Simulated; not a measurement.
Input for the program (plane-wave DFT, PAW):

```yaml
crystal:
  lattice:
    - [-1.9855, 1.9855, 4.3645]
    - [1.9855, -1.9855, 4.3645]
    - [1.9855, 1.9855, -4.3645]
  atoms:
    - { symbol: Zr, position: [0.0, 0.0, 0.0] }
    - { symbol: Ga, position: [0.5, 0.5, 0.0] }
    - { symbol: Ga, position: [0.75, 0.25, 0.5] }
    - { symbol: Ga, position: [0.25, 0.75, 0.5] }
basis:
  ecutwfc: 420
kpoints:
  mp_grid: { grid: [14, 14, 14] }
hamiltonian:
  xc: pbesol
scf:
  occupations: { method: gaussian, width: 0.1 }
output:
  forces: true
  stress: true
  eigenvalues: true
  populations: true
```

Launched with
```bash
dft run input.yaml --threads 1 --pin off --max-ram 2560MiB --backend cpu --events-out ev --progress --plain --runs-dir out
```

Method: DFT PBEsol, scalar-relativistic, plane waves, PAW.

Part of what the program printed, abridged (final results; tables in files aren't shown):

```
SCF 1 converged in 7 iterations: F = -15360.304131 eV  dr2 = 3.42e-8
SCF converged after 7 iterations
Free energy (F): -15360.304131 eV
Harris-Foulkes:  -15360.304131 eV  (|F-HF|=9.82e-8)
Internal energy: -15360.296719 eV  (E = F + TS)
E sigma→0 (E₀):  -15360.300425 eV
Entropy (-TS):   -0.007412 eV (-1.853 meV/atom)
Fermi energy:    12.722290 eV
--- Per-component energies (eV) ---
  E_band       = -91.720970
  E_kinetic    = 683.230219
  E_local      = -5642.498489  (includes V_loc(G=0)·N_el)
  E_nonlocal   = 1354.253366
  E_hartree    = 2593.923888
  E_xc         = -369.419192
  E_vxc        = -368.939994  (∫ρ·V_xc dr)
  E_paw        = -8742.921004  (= ΣΔE_a)
  E_vpaw       = -1305.608457  (= ΣTr[D̂ρ^β])
  E_aug_tail   = -0.000332  (compensation charges beyond the density's cutoff)
  E_ewald      = -5239.619830
  E_core_change = 2.754654  (= ΣΔE_core)
  E_smearing   = -0.007412  (= −TS)
--- Forces (eV/Å), atoms counted from 1 ---
  atom   1  Zr     0.00000000     0.00000000     0.00000000
  atom   2  Ga     0.00000000     0.00000000     0.00000000
  atom   3  Ga     0.00000000     0.00000000     0.00000000
  atom   4  Ga     0.00000000     0.00000000     0.00000000
--- Stress (GPa, compression-positive) ---
       -5.445792       0.000000       0.000000
        0.000000      -5.445792       0.000000
        0.000000       0.000000       3.908646
  P = ⅓ Tr σ = -2.3276 GPa (-23.276 kbar)
--- Band table (eV; the first three rows and the last of 244) ---
  k-point 0: bands = ["-35.7510", "-13.8815", "-13.8815", "-13.8220", "-2.0223", "-1.9386", "-1.9034", "-1.8570", "-1.8570", "-1.8170", "-1.8142", "-1.7901", "-1.7901", "-1.7548", "-1.6163", "-1.6145", "-1.6145", "-1.5918", "-1.4711", "2.0406", "8.8036", "10.3560", "11.0829", "11.1448", "11.1448", "12.1769", "14.3904", "14.7178", "14.7178", "16.7384", "17.2958"]
  k-point 1: bands = ["-35.7507", "-13.8866", "-13.8850", "-13.8215", "-2.0111", "-1.9320", "-1.8984", "-1.8580", "-1.8529", "-1.8182", "-1.8158", "-1.7926", "-1.7751", "-1.7496", "-1.6255", "-1.6221", "-1.6101", "-1.5975", "-1.4848", "2.1492", "8.8806", "10.1018", "10.3589", "10.9940", "11.4324", "13.1186", "13.2764", "14.9047", "15.3713", "16.2767", "17.4328"]
  k-point 2: bands = ["-35.7497", "-13.9002", "-13.8947", "-13.8201", "-1.9852", "-1.9117", "-1.8882", "-1.8610", "-1.8380", "-1.8207", "-1.8186", "-1.7870", "-1.7441", "-1.7392", "-1.6433", "-1.6396", "-1.6166", "-1.6134", "-1.5160", "2.4710", "9.0665", "9.3890", "9.7304", "10.7950", "11.8472", "12.0126", "14.5056", "15.3407", "15.7540", "15.7588", "17.0976"]
  k-point 243: bands = ["-35.7507", "-13.8818", "-13.8818", "-13.8373", "-1.9965", "-1.9964", "-1.9814", "-1.9814", "-1.8877", "-1.8418", "-1.8263", "-1.7720", "-1.6520", "-1.6520", "-1.6307", "-1.6307", "-1.5945", "-1.5588", "-1.4711", "3.8012", "4.5804", "9.8494", "11.6168", "11.6168", "12.7849", "14.0056", "14.0056", "14.4569", "16.3135", "17.4246", "17.4923"]
--- Löwdin populations: 4 sites ---
  site symbol q [e]
     0     Zr     11.5697
     1     Ga     13.0939
     2     Ga     13.1305
     3     Ga     13.1305
  spilling = 0.001480 (of n_electrons = 51.000000)
```

Self-consistency was reached.

The run took 37 s on 1 thread of Arm Neoverse V1, on a shared host, peak memory 0.62 GiB.